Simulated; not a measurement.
SnS₂: Ir on a Sn site

Level of theory: DFT PBE, scalar-relativistic, plane waves, PAW. (420 eV cutoff, 2×2×2 k-mesh, shifted by half a step, Gaussian smearing of 0.01 eV, collinear spin)

Host crystal, relaxed:

```yaml
crystal:
  lattice:
    - [3.70312, 0.00000, 0.00000]
    - [-1.85156, 3.20700, 0.00000]
    - [0.00000, 0.00000, 6.82768]
  atoms:
    - { symbol: Sn, position: [0.00000, 0.00000, 0.00000] }
    - { symbol: S, position: [0.33333, 0.66667, 0.21645] }
    - { symbol: S, position: [0.66667, 0.33333, 0.78355] }
```

Supercell of 27 atoms, rows in host cell vectors: -2 -1 -1; 1 2 -1; 1 -1 -1. Atoms relax at the host's cell from a start displaced at random by 0.05 Å near the defect, so other minima may exist. The cell is small, so energies carry finite-size errors of tenths of an eV. The host's Kohn–Sham gap is 1.53 eV. Atoms are taken from and returned to the elements' standard states. Charged cells are corrected for image charges with the computed static dielectric tensor (mean 12.3) and aligned with the host's potential at far atoms (alignment terms reach 0.07 eV; the program doubts the alignment in some charges, where it is up to 0.07 eV). No band-filling term is added, and the Fermi level counts from the host's valence band top.

Spin-orbit coupling is left out, which matters for the bands and energies of heavy elements. Starting moments were lost in some runs.

Defect: Ir on a Sn site set at (0.000, 0.000, 0.000) of the host cell. Before relaxation its nearest neighbours are 6 S at 2.60 Å.

```json
{"charge": "+1", "E_f at the valence band top (eV)": "0.05", "over the neutral state (eV)": "-0.05", "moment (μB)": "2.00", "largest move (Å)": "0.28", "atoms near the site": "2 S at 2.33 Å, 1 S at 2.35 Å, 1 S at 2.41 Å, 2 S at 2.44 Å"}
{"charge": "0", "E_f at the valence band top (eV)": "0.10", "over the neutral state (eV)": "0.00", "moment (μB)": "1.00", "largest move (Å)": "0.21", "atoms near the site": "3 S at 2.38 Å, 3 S at 2.39 Å"}
{"charge": "-1", "E_f at the valence band top (eV)": "0.61", "over the neutral state (eV)": "0.51", "moment (μB)": "0.00", "largest move (Å)": "0.21", "atoms near the site": "6 S at 2.39 Å"}
```

Among the charges computed the stable one is +1 at the valence band top, changing to 0 at 0.05 eV, changing to -1 at 0.51 eV. In charge +1 the cell has partly filled bands: a level of the defect may be part filled, the carrier may sit in the host's bands, or levels may cross between the k points, so transitions that involve it are doubtful. Without the alignment that the program doubts, the level (+1/0) would lie at -0.02 eV, outside the gap, so these runs don't decide whether the defect changes charge there.

Cost: 7 of the runs behind this needed 3.7 s to 11 min of wall time each (median 25 s), on 1 to 10 threads of various AMD EPYC and Intel Xeon processors (where recorded). Of these: PBE single point, 3.7 s on 4 threads; PBE relaxation (3 runs), 2.5 to 11 min each on 4 threads. Launch command of the longest: `dft run input.yaml --threads 4 --pin off --max-ram 10240MiB --backend cpu --events-out ev --progress --plain --runs-dir out`. Each time covers all that its run computed. Some machines were shared, so the times are rough. The program was a development build.
